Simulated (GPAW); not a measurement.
Here is a GPAW 26.7.0 calculation.

The input run.py:

```python
import numpy as np
from ase import Atoms
from ase.dft.bandgap import bandgap
from ase.io import write
from ase.units import GPa
from gpaw import GPAW, PW, setup_paths
from gpaw.spinorbit import soc_eigenstates

setup_paths.insert(0, '.')

atoms = Atoms(['Ta', 'Ta', 'Ta', 'Ru'],
              cell=[[0.0, 3.21828661, 3.21828661],
                    [3.21828661, 0.0, 3.21828661],
                    [3.21828661, 3.21828661, 0.0]],
              scaled_positions=[[0.5, 0.5, 0.5],
                                [0.75, 0.75, 0.75],
                                [0.25, 0.25, 0.25],
                                [0.0, 0.0, 0.0]],
              pbc=True)

calc = GPAW(mode=PW(600),
            xc='PBEsol',
            kpts={'size': (7, 7, 7), 'gamma': True},
            occupations={'name': 'fermi-dirac', 'width': 0.05},
            nbands=49,
            convergence={'density': 1e-05, 'energy': 1e-05},
            maxiter=150,
            txt='gpaw.txt')
atoms.calc = calc
energy = atoms.get_potential_energy()
forces = atoms.get_forces()
stress = atoms.get_stress()
calc.write('gs.gpw')
write('result.traj', atoms)
print(f'Energy: {energy:.6f} eV')
print('Forces (eV/A):')
print(forces.round(4))
print('Stress (GPa):', (stress / GPa).round(3))
print('Fermi level:', round(calc.get_fermi_level(), 4), 'eV')
print(f'Gap: {bandgap(calc)[0]:.4f} eV, direct: {bandgap(calc, direct=True)[0]:.4f} eV')

path = atoms.cell.bandpath('GXWKGLUWLK,UX', npoints=100, eps=1e-4)
bs_calc = calc.fixed_density(kpts=path, symmetry='off', nbands=68,
                             convergence={'bands': 'CBM+6.0', 'eigenstates': 1e-6}, txt='bands.txt')
bs = bs_calc.band_structure()
bs.write('bs.json')
print(f'Gap on the path: {bandgap(bs_calc)[0]:.4f} eV')

soc = soc_eigenstates(bs_calc, theta=90, phi=45)
np.savetxt('soc_bands.dat', soc.eigenvalues(), fmt='%.4f')
mesh = soc_eigenstates('gs.gpw', theta=90, phi=45)
np.savetxt('soc_mesh.dat', mesh.eigenvalues(), fmt='%.4f')
print('Fermi level with spin-orbit coupling:', round(mesh.fermi_level, 4), 'eV')
```

Potentials or basis: PAW data sets generated in the run's folder for this functional, pw.

Launch:

```bash
$ gpaw-setup -f PBEsol Ru Ta
$ OMP_NUM_THREADS=1 python run.py
```

(1) What does it give for the pressure?

(2) What does it give for the band gap along the path?

## Answers

(1) -4.8 GPa.

(2) none (metal or under the smearing width).

Caveat: spin-orbit coupling was added after a scalar SCF, so levels and gaps hold it while energy, forces, pressure and moments don't; this program's spin-orbit splittings come out too wide for heavy elements.

The PBEsol band structure behind this (4 atoms in its input) took 3.8 min on one thread of Arm Neoverse V1. The host was shared, so the time is rough.
